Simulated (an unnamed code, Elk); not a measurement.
## Bonding profile in MgSc

```yaml
crystal:
  lattice:
    - [3.59645, 0.00000, 0.00000]
    - [0.00000, 3.59645, 0.00000]
    - [0.00000, 0.00000, 3.59645]
  atoms:
    - { symbol: Mg, position: [0.00000, 0.00000, 0.00000] }
    - { symbol: Sc, position: [0.50000, 0.50000, 0.50000] }
```

Atom numbers follow the list: Mg1, Sc2.

Structure from Materials Project entry mp-1174 (possibly hypothetical), not relaxed further.

Spin polarisation is left out, and whether a magnetic state lies lower isn't shown here.

The calculation used DFT, PBE, all-electron APW+lo, Dirac cores, scalar-relativistic bands in Elk 11.2.3 with local patches.

Numerical set-up: a Γ-centred 8×8×8 k mesh, Fermi–Dirac smearing of 0.0272 eV, R·Kmax = 8 on the mean sphere radius, lmax = 10, no spin polarisation; Elk's stock basis has no local orbital for empty d or f shells, so empty levels can lie too high; the unnamed code's LAPW agrees with Elk's plain run of this crystal in finding no gap (where the two part, Elk's levels and gaps are left out).

The line runs from the nucleus of Sc2 to its nearest neighbour, Mg1 or a periodic image of it, 3.115 Å away.

Sphere radii: Mg 2.20, Sc 2.40 bohr.

The ELF can kink where the line crosses a sphere's surface.

Rows next to the minimum are withheld:

```
x (Å)  density (e/Å³)   ELF
0.106             337  0.70
0.317            10.4  0.12
0.528            4.77  0.84
0.739            1.47  0.73
0.950           0.419  0.27
1.161           0.169  0.08
2.217           0.169  0.04
2.428           0.591  0.23
2.640             3.8  0.80
2.851              24  0.83
```

Q: Where is the density lowest on the line, and how low?

A: 0.11 e/Å³, about 1.64 Å from Sc2, where the ELF is 0.36.

Wall-clock times with 2 atoms in the input: unnamed code, 5.5 s, on one thread (processor not recorded). The unnamed code was a development build.
